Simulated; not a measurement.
**Defect calculation, host GaN**

All numbers below come from DFT r2SCAN, scalar-relativistic, plane waves, PAW. (500 eV cutoff, 2×2×2 k-mesh, shifted by half a step, Gaussian smearing of 0.01 eV, collinear spin in charge 0 alone)

Host crystal, relaxed:

```cif
data_structure
_symmetry_space_group_name_H-M 'P 1'
_symmetry_Int_Tables_number 1
_cell_length_a 3.1831
_cell_length_b 3.1831
_cell_length_c 5.1836
_cell_angle_alpha 90.000
_cell_angle_beta 90.000
_cell_angle_gamma 120.000
_cell_volume 45.48
loop_
_atom_site_label
_atom_site_type_symbol
_atom_site_fract_x
_atom_site_fract_y
_atom_site_fract_z
_atom_site_occupancy
Ga1 Ga 0.66667 0.33333 0.49911 1
Ga2 Ga 0.33333 0.66667 0.99911 1
N1 N 0.66667 0.33333 0.87589 1
N2 N 0.33333 0.66667 0.37589 1
```

Supercell of 36 atoms, rows in host cell vectors: 1 2 1; -2 -1 1; 1 -1 1. Atoms relax at the host's cell from a start displaced at random by 0.06 Å near the defect, so other minima may exist. The cell is small, so energies carry finite-size errors of tenths of an eV. The host's Kohn–Sham gap is 2.35 eV. Atoms are taken from and returned to the elements' standard states. Charged cells are corrected for image charges with the computed static dielectric tensor (mean 9.9) and aligned with the host's potential at far atoms (alignment terms reach 0.05 eV). No band-filling term is added, and the Fermi level counts from the host's valence band top.

With moments and this functional the run may sit in a state above the lowest one.

The defect is a foreign atom on a Ga site at (0.667, 0.333, 0.499) of the host cell.

| charge | E_f at the valence band top (eV) | over the neutral state (eV) | moment (μB) | largest move (Å) | atoms near the site |
| --- | --- | --- | --- | --- | --- |
| 0 | 2.58 | 0.00 | 1.00 | 0.06 | 1 N at 1.99 Å, 2 N at 2.01 Å, 1 N at 2.02 Å |
| -1 | 2.87 | 0.29 | 0.00 | 0.08 | 3 N at 2.01 Å, 1 N at 2.02 Å |

Among the charges computed the stable one is 0 at the valence band top, changing to -1 at 0.29 eV. In charge 0 the cell has partly filled bands: a level of the defect may be part filled, the carrier may sit in the host's bands, or levels may cross between the k points, so transitions that involve it are doubtful.

(1) Which element is it? Judge by the nearest distance in charge 0 and covalent radii.
A. Zn
B. W
C. P
D. Hf
E. K

Answers

(1) A. The nearest neighbour is N at 1.99 Å, and the summed covalent radii with N are 2.46 Å for Hf, 2.74 Å for K, 1.78 Å for P, 2.33 Å for W, 1.93 Å for Zn, so Zn fits best. Bonds can miss such sums by a tenth of an ångström or more.

Cost: 3 runs of about 63 core-minutes in all, on Intel Xeon Processor @ 2.50GHz (Skylake/Cascade Lake) (shared hosts).